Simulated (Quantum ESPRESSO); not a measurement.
# HBr under changes of volume

One of the cells (28.814 Å³/atom); the others are scaled copies at fixed shape and fractional positions:

```
Br H
1.0
     3.35378    0.00000    0.00000
     1.67689    4.03881    0.00000
     1.67689    0.00000    4.25440
Br H
1 1
Cartesian
  5.0400 4.0278 4.2065
  1.7244 0.0051 4.2396
```

The cell comes from a database or a generator and needn't be the stable form of this composition.

```yaml
Program: Quantum ESPRESSO 7.5
Functional: PBE
Potentials_or_basis: SSSP 1.3 efficiency PBE
Cutoff: 816 eV
Density_cutoff: 6531 eV
k_mesh: 9 × 7 × 6
Occupations: fermi-dirac, width 0.05 eV
Spin: no spin polarisation
```

| volume (Å³/atom) | energy over the lowest point (meV/atom) | pressure (GPa) | gap on the mesh (eV) | largest force (eV/Å) |
| --- | --- | --- | --- | --- |
| 27.085 | 11.94 | 1.8 | 1.71 | 0.594 |
| 27.661 | 6.30 | 1.3 | 1.65 | 0.622 |
| 28.237 | 2.54 | 0.8 | 1.59 | 0.649 |
| 28.814 | ? | ? | ? | ? |
| 29.390 | 0.00 | -0.1 | 1.48 | 0.698 |
| 29.966 | 0.90 | -0.4 | 1.43 | 0.721 |
| 30.542 | 3.07 | -0.8 | 1.38 | 0.742 |

Problem. What does the run at 28.814 Å³/atom give?

Solution. Energy over the lowest point 0.50 meV/atom; pressure 0.3 GPa; gap on the mesh 1.53 eV; largest force 0.674 eV/Å.

Worked out: A Birch-Murnaghan fit of order 3 (a polynomial in V^(-2/3)) to the other rows has its minimum at 29.30 Å³/atom with B0 = V·E''(V) = 20 GPa and B' = 4.1 at fixed shape and positions, which overstates the stiffness. It gives 0.50 meV/atom at 28.814 Å³/atom, against the run's 0.50, and -dE/dV = 0.3 GPa, against 0.3. A straight line through the other rows of the gap, of slope -2.75 eV per unit of ln V, gives 1.54 eV, against the run's 1.53.

Energies are extrapolated to zero smearing.

Caveats: an odd mesh through Γ misses points on the zone boundary, where band edges often lie. Spin-orbit coupling on Br is left out.

Run times: 7 timed runs behind this (PBE single point; inputs of 2 atoms) took 2.4 to 2.9 min of wall time each (median 2.6 min), on one thread of Intel Xeon Platinum 8488C (Sapphire Rapids). Launch command: `OMP_NUM_THREADS=1 pw.x -in pw.in > pw.out`. The hosts were shared with other jobs, which can slow a run.
